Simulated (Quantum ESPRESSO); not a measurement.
Runs of Quantum ESPRESSO 7.5 on GaP. It takes space group P6_3mc (No. 186, hexagonal). The conventional cell has a = 3.842 Å, b = 3.842 Å, c = 6.333 Å, α = 90.00°, β = 90.00°, γ = 120.00°. Ga (site symmetry 3m) is surrounded by 4 P at 2.36 to 2.37 Å. Around P (site symmetry 3m) lie 4 Ga at 2.36 to 2.37 Å. Measurements of this composition are mostly on another form, of space group No. 216.

```csv
level,potentials or basis,cell,k mesh,cutoff (eV),form of the LDA,k mesh of the self-consistent run,gap on the mesh (eV)
LDA,PseudoDojo 0.4.1 SR LDA stringent,volume scaled by 0.96,4 × 4 × 3,1442,PW92,-,1.28
PBEsol,PseudoDojo 0.4 SR PBEsol stringent,as given,3 × 3 × 2,1551,-,-,(a)
LDA,PseudoDojo 0.4.1 SR LDA standard,volume scaled by 0.96,3 × 3 × 2,1088,PW92,-,1.25
PBEsol,PseudoDojo 0.4.1 SR PBEsol standard,as given,3 × 3 × 2,1088,-,12 × 12 × 4,1.27
```

Alike in all rows: task single point; no spin polarisation; smearing fixed; the mesh is coarse, so values aren't converged.

Estimate the missing entries.

(a) 1.22.

Caveats: all runs use coarse meshes; an odd mesh through Γ misses points on the zone boundary, where band edges often lie; a mesh with odd counts misses the zone's faces, so its gaps can be larger than the crystal's (some runs).

A k mesh can miss the band edges, and the runs leave out spin-orbit coupling on Ga.

The runs don't all hold the same shells in valence.

Runs at the PBE level aren't shown here.

Wall time of the runs with 4 atoms in the input: LDA single point (2 runs), 43 to 64 s each; PBEsol single point (2 runs), 84 s to 3.7 min each. They ran on one thread of various Arm Neoverse and Intel Xeon processors. The times give a sense of scale, and aren't a controlled comparison. The hosts were shared with other jobs.
